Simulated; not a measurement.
**HfRh3, one cell by several methods**

```
Hf Rh
1.0
     3.91100    0.00000    0.00000
     0.00000    3.91100    0.00000
     0.00000    0.00000    3.91100
Hf Rh
1 3
Cartesian
  0.0000 0.0000 0.0000
  0.0000 1.9555 1.9555
  1.9555 0.0000 1.9555
  1.9555 1.9555 0.0000
```

Atom numbers follow the list: Hf1, Rh2, Rh3, Rh4.

The geometry is COD entry 1537856, unchecked; take it as a test cell.

Spin polarisation is left out, and whether a magnetic state lies lower isn't shown here.

Spin–orbit coupling is left out, though it moves levels of the heavy atoms by tenths of an eV or more.

Methods: DFT, PBEsol, PAW with the program's default frozen-core files, scalar-relativistic; DFT, PBEsol, all-electron PAW with datasets made for the crystal, scalar-relativistic; DFT, PBEsol, all-electron LAPW, scalar-relativistic.

For PAW: a Γ-centred 9×9×9 k mesh, Fermi–Dirac smearing of 0.05 eV, cutoff 420 eV, no spin polarisation; the PAW files were made with PBE, and the program remakes their frozen cores for this functional. The crystal-made all-electron datasets (AE datasets) take a cutoff of 400 eV at this cell. LAPW targets a basis error of 0.5 meV/atom. The runs share mesh, smearing and spin set-up. Plane-wave (PAW) pressures include the program's estimate of the Pulay term.

Stress and pressure are positive in compression.

No spin–orbit coupling: at heavy atoms the gradients can be off by tens of per cent for that reason.

In a metal, gradients converge slowly with the k mesh: the values move by tens of per cent from one mesh to another, at times in sign, so only the comparison on one mesh counts.

Levels count from the Fermi level.

```csv
quantity,PAW,AE datasets,LAPW
pressure (GPa),-3.00,-2.98,-2.99
highest filled level at R (eV),-1.627,-1.626,-1.626
lowest empty level at R (eV),0.734,0.736,0.736
highest filled level at X (eV),-0.979,-0.979,-0.979
lowest empty level at X (eV),0.027,0.027,0.027
highest filled level at Γ (eV),-0.226,-0.225,-0.225
lowest empty level at Γ (eV),0.661,0.663,0.663
largest principal field gradient Vzz at Rh2 (10²¹ V/m²),-3.58,-3.60,–
```

Timing: 3 timed runs behind this (inputs of 4 atoms) took 31 s to 3.6 min of wall time each, on one thread of Arm Neoverse V1. Launch command: `dft run input.yaml --threads 1 --pin off --max-ram 4096MiB --backend cpu --events-out ev --progress --plain --runs-dir out`. The hosts were shared with other jobs. The program was a development build.
